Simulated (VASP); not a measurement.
# BaO2 (I4/mmm) in VASP: further runs

Aim: see how the results for BaO2 move with the level of theory and the settings. Levels: PBEsol, PBE. Tasks: relaxation of cell and atoms, single point.

All numbers are computed with VASP 6.6.1; they aren't measurements. Logs are shortened: lines on timing, memory, paths and dates and some standing lists are left out, and cuts for length are marked.

## 1. The structure

It takes space group I4/mmm (No. 139, tetragonal). Conventional cell: a = 3.802 Å, b = 3.802 Å, c = 6.779 Å, α = 90.00°, β = 90.00°, γ = 90.00°. Ba (site symmetry 4/mmm) has 10 O at 2.65 to 2.79 Å as nearest neighbours. O (site symmetry 4mm) is surrounded by 1 O at 1.48 Å.

## 2. Relaxation of cell and atoms, PBEsol

The input, INCAR:

```
PREC = Accurate
ENCUT = 600
EDIFF = 1E-6
ISMEAR = -1
SIGMA = 0.05
LREAL = F
LASPH = T
NELM = 80
ALGO = Normal
ISIF = 3
LWAVE = F
LCHARG = F
GGA = PS
IBRION = 2
NSW = 60
EDIFFG = -0.02
```

The input, KPOINTS:

```
regular mesh
0
Gamma
  10 10 10
```

The input, POSCAR:

```
BaO2
1.0
   -1.9008000000      1.9008000000      3.3893000000
    1.9008000000     -1.9008000000      3.3893000000
    1.9008000000      1.9008000000     -3.3893000000
Ba O
1 2
Direct
    0.0000000000      0.0000000000      0.0000000000
    0.6093000000      0.6093000000      0.0000000000
    0.3907000000      0.3907000000      0.0000000000
```

Potentials or basis: VASP PAW PBE potentials, release 64 (Ba_sv, O).

The run is started by

```console
$ cat potpaw_PBE.64/Ba_sv/POTCAR potpaw_PBE.64/O/POTCAR > POTCAR
$ mpirun -np 1 vasp_std > vasp.out
```

OUTCAR:

```text
PREC = Accurate
   ENCUT = 600
   EDIFF = 1E-6
   ISMEAR = -1
   LREAL = F
   LASPH = T
   NELM = 80
   ISIF = 3
   GGA = PS
   IBRION = 2
   NSW = 60
   EDIFFG = -0.02

 ion  position               nearest neighbor table
   1  0.000  0.000  0.000-   2 2.65   3 2.65   2 2.79   2 2.79   2 2.79   3 2.79   3 2.79   3 2.79
                             2 2.79   3 2.79
   2  0.609  0.609  0.000-   3 1.48   1 2.65   1 2.79   1 2.79   1 2.79   1 2.79
   3  0.391  0.391  0.000-   2 1.48   1 2.65   1 2.79   1 2.79   1 2.79   1 2.79

  LATTYP: Found a body centered tetragonal cell.
 ALAT       =     3.8016000000
 C/A-ratio  =     1.7830913300

  Lattice vectors:

 A1 = (  -1.9008000000,   1.9008000000,   3.3893000000)
 A2 = (   1.9008000000,  -1.9008000000,   3.3893000000)
 A3 = (   1.9008000000,   1.9008000000,  -3.3893000000)

Analysis of symmetry for initial positions (statically):
=====================================================================
 Subroutine PRICEL returns:
 Original cell was already a primitive cell.

 Routine SETGRP: Setting up the symmetry group for a
 body centered tetragonal supercell.

 Subroutine GETGRP returns: Found 16 space group operations
 (whereof 16 operations were pure point group operations)
 out of a pool of 16 trial point group operations.

The static configuration has the point symmetry D_4h.

Analysis of symmetry for dynamics (positions and initial velocities):
=====================================================================
 Subroutine PRICEL returns:
 Original cell was already a primitive cell.

 Routine SETGRP: Setting up the symmetry group for a
 body centered tetragonal supercell.

 Subroutine GETGRP returns: Found 16 space group operations
 (whereof 16 operations were pure point group operations)
 out of a pool of 16 trial point group operations.

The dynamic configuration has the point symmetry D_4h.

 Subroutine INISYM returns: Found 16 space group operations
 (whereof 16 operations are pure point group operations),
 and found     1 'primitive' translations

----------------------------------------------------------------------------------------

                                     Primitive cell

  volume of cell :      48.9827

  direct lattice vectors                    reciprocal lattice vectors
    -1.900800000  1.900800000  3.389300000     0.000000000  0.263047138  0.147523087
     1.900800000 -1.900800000  3.389300000     0.263047138  0.000000000  0.147523087
     1.900800000  1.900800000 -3.389300000     0.263047138  0.263047138  0.000000000

  length of vectors
     4.325902885  4.325902885  4.325902885     0.301590547  0.301590547  0.372004830

  position of ions in fractional coordinates (direct lattice)
     0.000000000  0.000000000  0.000000000
     0.609300000  0.609300000  0.000000000
     0.390700000  0.390700000  0.000000000

  ion indices of the primitive-cell ions
   primitive index   ion index
                 1           1
                 2           2
                 3           3

----------------------------------------------------------------------------------------

 KPOINTS: regular mesh

Automatic generation of k-mesh.
 Grid dimensions read from file:
 generate k-points for:   10   10   10

 Generating k-lattice:

  Cartesian coordinates                     Fractional coordinates (reciprocal lattice)
     0.000000000  0.026304714  0.014752309     0.100000000  0.000000000 -0.000000000
     0.026304714  0.000000000  0.014752309     0.000000000  0.100000000 -0.000000000
     0.026304714  0.026304714  0.000000000     0.000000000  0.000000000  0.100000000

  Length of vectors
     0.030159055  0.030159055  0.037200483

  Shift w.r.t. Gamma in fractional coordinates (k-lattice)
     0.000000000  0.000000000  0.000000000

 Subroutine IBZKPT returns following result:
 ===========================================

 Found    102 irreducible k-points:

 Following reciprocal coordinates:
            Coordinates               Weight
  0.000000  0.000000  0.000000      1.000000
  0.100000  0.000000  0.000000      8.000000
  0.200000  0.000000  0.000000      8.000000
  0.300000  0.000000 -0.000000      8.000000
  0.400000 -0.000000  0.000000      8.000000
  0.500000  0.000000  0.000000      4.000000
[... 16 lines left out ...]
  0.300000  0.300000 -0.000000      8.000000
  0.400000  0.300000 -0.000000     16.000000
 [... further k-points ...]
   k-points           NKPTS =    102   k-points in BZ     NKDIM =    102   number of bands    NBANDS=     15
   number of dos      NEDOS =    301   number of ions     NIONS =      3
   total plane-waves  NPLWV =  46656
   dimension x,y,z NGX =    36 NGY =   36 NGZ =   36
   dimension x,y,z NGXF=    72 NGYF=   72 NGZF=   72
   ions per type =               1   2
   NGX,Y,Z   is equivalent  to a cutoff of  13.83, 13.83, 13.83 a.u.
   NGXF,Y,Z  is equivalent  to a cutoff of  27.67, 27.67, 27.67 a.u.
 SYSTEM =  unknown system
   PREC   = accura    normal or accurate (medium, high low for compatibility)
   ISTART =      0    job   : 0-new  1-cont  2-samecut
   ICHARG =      2    charge: 1-file 2-atom 10-const
   ISPIN  =      1    spin polarized calculation?
   LNONCOLLINEAR =      F non collinear calculations
   LSORBIT =      F    spin-orbit coupling
   LASPH  =      T    aspherical Exc in radial PAW
   ENCUT  =  600.0 eV  44.10 Ry    6.64 a.u.   8.64  8.64  8.64*2*pi/ulx,y,z
   NELM   =     80;   NELMIN=  2; NELMDL= -5     # of ELM steps
   EDIFF  = 0.1E-05   stopping-criterion for ELM
   LREAL  =      F    real-space projection
   EDIFFG = -.2E-01   stopping-criterion for IOM
   NSW    =     60    number of steps for IOM
   IBRION =      2    ionic relax: 0-MD 1-quasi-New 2-CG
   NFREE  =      1    steps in history (QN), initial steepest desc. (CG)
   ISIF   =      3    stress and relaxation
   ISYM   =      2    0-nonsym 1-usesym 2-fastsym
   POTIM  = 0.5000    time-step for ionic-motion
   TEBEG  =    0.0;   TEEND  =   0.0 temperature during run
   PSTRESS=    0.0 pullay stress
   NELECT =      22.0000    total number of electrons
   NUPDOWN=      -1.0000    fix difference up-down
   EMIN   =  10.00;   EMAX   =-10.00  energy-range for DOS
   EFERMI =   0.00;   METHOD = LEGACY
   ISMEAR =    -1;   SIGMA  =   0.05  broadening in eV -4-tet -1-fermi 0-gaus
   EFERMI_NEDOS =   21; number of points for ismear=-14 and -15
   IALGO  =     38    algorithm
   IMIX   =      4    mixing-type and parameters
     AMIX     =   0.40;   BMIX     =  1.00
     AMIX_MAG =   1.60;   BMIX_MAG =  1.00
  volume/ion in A,a.u.               =      16.33       110.18
  Fermi-wavevector in a.u.,A,eV,Ry     =   1.253723  2.369192 21.385913  1.571820
  Thomas-Fermi vector in A             =   2.387562
   LORBIT       =      0    0 simple, 1 ext, 2 COOP (PROOUT), +10 PAW based schemes
   GGA     = PS    functional components
   LHFCALC =     F    Hartree Fock is set to
   AEXX    =    0.0000 exact exchange contribution
   IVDW    =     0    specifies the selected vdW correction
   LEPSILON=     F    determine dielectric tensor
   LRPA    =     F    only Hartree local field effects (RPA)
 conjugate gradient relaxation of ions
 non-spin polarized calculation
  energy-cutoff  :      600.00
  volume of cell :       48.98
 maximum number of plane-waves:      1661
   NGX = 17   NGY = 17   NGZ = 17

--------------------------------------- Ionic step        1  -------------------------------------------

 number of electron      21.9999998 magnetization

 Free energy of the ion-electron system (eV)
  ---------------------------------------------------
  ext. energy  EPLUGINS =         0.00000000
  ---------------------------------------------------
  free energy    TOTEN  =       -18.30981789 eV

  energy without entropy =      -18.30981789  energy(sigma->0) =      -18.30981789

------------------------ aborting loop because EDIFF is reached ----------------------------------------

  FORCE on cell =-STRESS in cart. coord.  units (eV):
  Direction    XX          YY          ZZ          XY          YZ          ZX
  --------------------------------------------------------------------------------------
  -------------------------------------------------------------------------------------
  Total        0.0983749      0.0983749      0.2212226      0.0000000     -0.0000000      0.0000000
  in kB        3.2177478      3.2177478      7.2359772      0.0000000     -0.0000000      0.0000000
  external PRESSURE =       4.5571576 kB  Pullay stress =       0.0000000 kB
[... 133 lines left out ...]
  energy  without entropy=      -18.3105904708  energy(sigma->0) =      -18.31059047

--------------------------------------- Ionic step        5  -------------------------------------------

 number of electron      21.9999999 magnetization

 Free energy of the ion-electron system (eV)
  ---------------------------------------------------
  ext. energy  EPLUGINS =         0.00000000
  ---------------------------------------------------
  free energy    TOTEN  =       -18.31060875 eV

  energy without entropy =      -18.31060875  energy(sigma->0) =      -18.31060875

 E-fermi :   3.4435     XC(G=0): -10.2126

 val. band max:        2.3742597688   @ k =   0.5000   0.5000   0.5000
 cond. band min:       4.3695925305   @ k =   0.5000   0.5000   0.5000
 fundamental gap:      1.9953327617
 Fermi energy:         3.4435329318

 k-point     1 :       0.0000    0.0000    0.0000
  band No.  band energies     occupation
      1     -23.9514      2.00000
      2     -18.3202      2.00000
      3     -11.8782      2.00000
      4      -8.6482      2.00000
      5      -8.6384      2.00000
      6      -8.6384      2.00000
      7      -4.0021      2.00000
      8      -1.1501      2.00000
      9      -1.1501      2.00000
     10       1.1908      2.00000
     11       1.1908      2.00000
     12       5.5329      0.00000
     13       6.8208      0.00000
     14       7.4837      0.00000
     15       9.4503      0.00000
[... 397 lines left out ...]
 k-point    24 :       0.4000    0.3000   -0.0000
  band No.  band energies     occupation
      1     -23.5981      2.00000
      2     -18.6365      2.00000
      3     -12.2299      2.00000
      4      -9.6307      2.00000
      5      -9.1297      2.00000
      6      -8.7426      2.00000
      7      -2.8248      2.00000
      8      -1.6952      2.00000
      9      -1.0972      2.00000
     10       1.1076      2.00000
     11       1.8482      2.00000
     12       6.0996      0.00000
     13       8.1962      0.00000
     14       8.9601      0.00000
     15       9.6812      0.00000

 [... further k-points ...]
[... 5 lines left out ...]
  --------------------------------------------------------------------------------------
  -------------------------------------------------------------------------------------
  Total       -0.0324795     -0.0324795      0.0568512      0.0000000      0.0000000      0.0000000
  in kB       -1.0550077     -1.0550077      1.8466554      0.0000000      0.0000000      0.0000000
  external PRESSURE =      -0.0877867 kB  Pullay stress =       0.0000000 kB
[... 18 lines left out ...]
  FREE ENERGIE OF THE ION-ELECTRON SYSTEM (eV)
  ---------------------------------------------------
  free  energy   TOTEN  =       -18.3106087457 eV

  energy  without entropy=      -18.3106087456  energy(sigma->0) =      -18.31060875

 reached required accuracy - stopping structural energy minimisation
```

Run time: 5.1 min. Hardware: 1 thread of Intel Xeon Platinum 8259CL at 2.50GHz (Skylake/Cascade Lake), shared host; peak memory 0.26 GiB.

What came out:

| Item | Value |
| --- | --- |
| Free energy | -18.3106 eV |
| Relaxed volume | 16.44 Å³/atom |
| Relaxed cell | a = 4.340 Å, b = 4.340 Å, c = 4.340 Å, α = 127.97°, β = 127.97°, γ = 76.67° |
| Space group after relaxing (to 0.05 Å) | I4/mmm (No. 139) |
| Energy gained by relaxing | 0.3 meV/atom |
| Ionic steps | 5 |
| Pressure after relaxing | 0.0 GPa |
| Largest force after relaxing | 0.019 eV/Å |
| Band gap on the k mesh | 2.00 eV, direct |

Forces on the atoms (eV/Å):
```
Ba   0.000  0.000  0.000
O    0.000  0.000  0.019
O    0.000  0.000 -0.019
```

Step by step:
| step | energy change (eV) | largest force (eV/Å) | pressure (GPa) | volume (Å³) |
| --- | --- | --- | --- | --- |
| 1 | 0.0000 | 0.0460 | 0.46 | 48.98 |
| 2 | -0.0007 | 0.0360 | -0.06 | 49.31 |
| 3 | -0.0007 | 0.0358 | -0.11 | 49.34 |
| 4 | -0.0008 | 0.0469 | 0.06 | 49.32 |
| 5 | -0.0008 | 0.0195 | -0.01 | 49.32 |

Final structure:
```yaml
crystal:
  lattice:
    - [-1.90328, 1.90328, 3.40408]
    - [1.90328, -1.90328, 3.40408]
    - [1.90328, 1.90328, -3.40408]
  atoms:
    - { symbol: Ba, position: [0.00000, 0.00000, 0.00000] }
    - { symbol: O, position: [0.60874, 0.60874, 0.00000] }
    - { symbol: O, position: [0.39126, 0.39126, 0.00000] }
```

Caveat: the PAW data sets were made with another functional, which shifts forces and pressure a little; spin-orbit coupling is left out, which moves the levels of the heavy elements. A hybrid or GW would open this gap; PBEsol tends to underestimate it.

## 3. Single point, PBE

The input, INCAR:

```
SYSTEM = BaO2
PREC = Accurate
ENCUT = 550
EDIFF = 1E-6
ISMEAR = 0
SIGMA = 0.1
LREAL = .FALSE.
LASPH = .TRUE.
NELM = 80
ALGO = Normal
ISIF = 2
LWAVE = .FALSE.
LCHARG = .FALSE.
GGA = PE
NBANDS = 18
```

The input, KPOINTS:

```
Automatic mesh
0
G
  10 10 10
  0 0 0
```

The input, POSCAR:

```
BaO2
4.3259
   -0.439399893664      0.439399893664      0.783490140780
    0.439399893664     -0.439399893664      0.783490140780
    0.439399893664      0.439399893664     -0.783490140780
Ba O
1 2
Direct
    0.0000000000      0.0000000000      0.0000000000
    0.6093000000      0.6093000000      0.0000000000
    0.3907000000      0.3907000000      0.0000000000
```

Potentials or basis: VASP PAW PBE potentials, release 64 (Ba_sv_GW, O_GW).

The run is started by

```console
$ cat potpaw_PBE.64/Ba_sv_GW/POTCAR potpaw_PBE.64/O_GW/POTCAR > POTCAR
$ mpirun -np 1 vasp_std > vasp.out
```

Run time: 62 s. Hardware: 1 thread of Intel Xeon 6975P-C (Granite Rapids), shared host; peak memory 0.28 GiB.

It converged, with:

```yaml
Free_energy: -18.9024 eV
Pressure: 3.0 GPa
Largest_force: 0.164 eV/Å
Band_gap_on_the_k_mesh: 2.27 eV, direct
```

Forces in eV/Å, atoms in the order of the input:
```
Ba   0.000  0.000  0.000
O    0.000  0.000  0.164
O    0.000  0.000 -0.164
```

Stress tensor (GPa, compression positive):
```
2.48 0.00 0.00
0.00 2.48 0.00
0.00 0.00 3.98
```

Levels at points of the mesh, in eV from the valence-band top:
| k point | band 9 | band 10 | band 11 | band 12 | band 13 | band 14 |
| --- | --- | --- | --- | --- | --- | --- |
| (0.00, 0.00, 0.00) | -3.52 | -1.16 | -1.16 | 3.43 | 4.77 | 5.11 |
| (0.50, 0.00, 0.00) | -4.58 | -0.49 | -0.39 | 3.17 | 5.07 | 6.11 |
| (0.50, 0.50, 0.00) | -3.13 | -2.26 | -0.24 | 4.81 | 6.43 | 6.68 |
| (0.50, 0.50, 0.50) | -3.49 | 0.00 | 0.00 | 2.27 | 4.33 | 6.06 |

Caveat: spin-orbit coupling is left out, which moves the levels of the heavy elements. PBE gaps usually lie below the measured ones, often by a third to a half.

[end of part 1 of 2]
